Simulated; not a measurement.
# GdNi (Cmcm): equation of state

The task here is to estimate one member of a computed series from the others.

Program: an electronic-structure code. Level of theory: DFT r²SCAN, scalar-relativistic, plane waves, PAW. These are calculated values, not measurements.

## The structure to begin with

Symmetry: Cmcm, No. 63, orthorhombic system. The conventional cell has a = 3.769 Å, b = 10.393 Å, c = 4.158 Å, α = 90.00°, β = 90.00°, γ = 90.00°. Around Gd (site symmetry m2m) lie 7 Ni at 2.87 to 3.03 Å. Ni (site symmetry m2m) has 2 Ni at 2.53 Å and 7 Gd at 2.87 to 3.03 Å as nearest neighbours.

As a file:

```
Gd Ni
1.0
     1.88428   -5.19651    0.00000
     1.88428    5.19651    0.00000
     0.00000    0.00000    4.15760
Gd Ni
2 2
Direct
  0.86081 0.13919 0.25000
  0.13919 0.86081 0.75000
  0.56914 0.43086 0.25000
  0.43086 0.56914 0.75000
```

This cell comes from an earlier session at r²SCAN: 20.355 Å³/atom at -0.01 GPa, on a 12×12×10 mesh.

Volume factors to run: 0.980, 1.020, 0.960, 1.040.

The first run:

Contents of input.yaml:

```yaml
crystal:
  lattice:
    - [1.8716370966, -5.161637218, 0.0]
    - [1.8716370966, 5.161637218, 0.0]
    - [0.0, 0.0, 4.1296957659]
  atoms:
    - { symbol: Gd, position: [0.8608069292, 0.1391930708, 0.25], spin: 7.88 }
    - { symbol: Gd, position: [0.1391930708, 0.8608069292, 0.75], spin: 7.88 }
    - { symbol: Ni, position: [0.5691402515, 0.4308597485, 0.25], spin: -0.18 }
    - { symbol: Ni, position: [0.4308597485, 0.5691402515, 0.75], spin: -0.18 }
basis:
  ecutwfc: 500
  ecutrho_ratio: 4
kpoints:
  mp_grid: { grid: [12, 12, 10] }
hamiltonian:
  xc: r2scan
scf:
  occupations: { method: gaussian, width: 0.05 }
output:
  forces: true
  stress: true
  eigenvalues: true
  populations: true
magnetization:
  spin_polarized: true
relax:
  f_tol: 0.01
  max_steps: 40
  cell: { stress_tol: 0.1, fix: [volume] }
```

The run is started by

```console
$ dft run input.yaml --threads 4 --pin off --max-ram 10240MiB --backend cpu --events-out ev --progress --plain --runs-dir out
```

Steps of the session up to this table: Scaling the volume by 0.980; Scaling the volume by 1.020; At 0.960 of the relaxed volume; Volume × 1.040.

One of the session's tables, all rows but one given; the rest of the session is left out.

It belongs to the step «Energy and pressure against volume». 

| volume (Å³/atom) | energy (meV/atom) | pressure (GPa) |
| --- | --- | --- |
| 19.541 | 8.04 | 3.30 |
| 19.948 | ? | ? |
| 20.355 | 0.00 | -0.01 |
| 20.762 | 1.86 | -1.42 |
| 21.169 | 7.09 | -2.67 |

Estimate the missing values for volume (Å³/atom) = 19.948.

Worked estimate for «energy (meV/atom)». A straight line through the neighbours (19.541, 8.04) and (20.355, 0.00) gives 8.04 + (0.00 − 8.04) × (19.948 − 19.541) / (20.355 − 19.541) = 4.02; a parabola fitted to 3 rows on both sides gives 2.06.

**Answer.** energy (meV/atom): 1.91; pressure (GPa): 1.56. In «energy (meV/atom)» the line misses by +2.11 and the parabola by +0.15.

To keep in mind: Warnings in the runs' records: given moment on shells, stability check not made.

Run times: 5 of the runs behind this (inputs of 4 atoms) took 3 to 7 min of wall time each (median 6.3 min), on 4 threads of Intel Xeon Platinum 8488C (Sapphire Rapids). The hosts were shared, so the times are rough. The program was a development build.
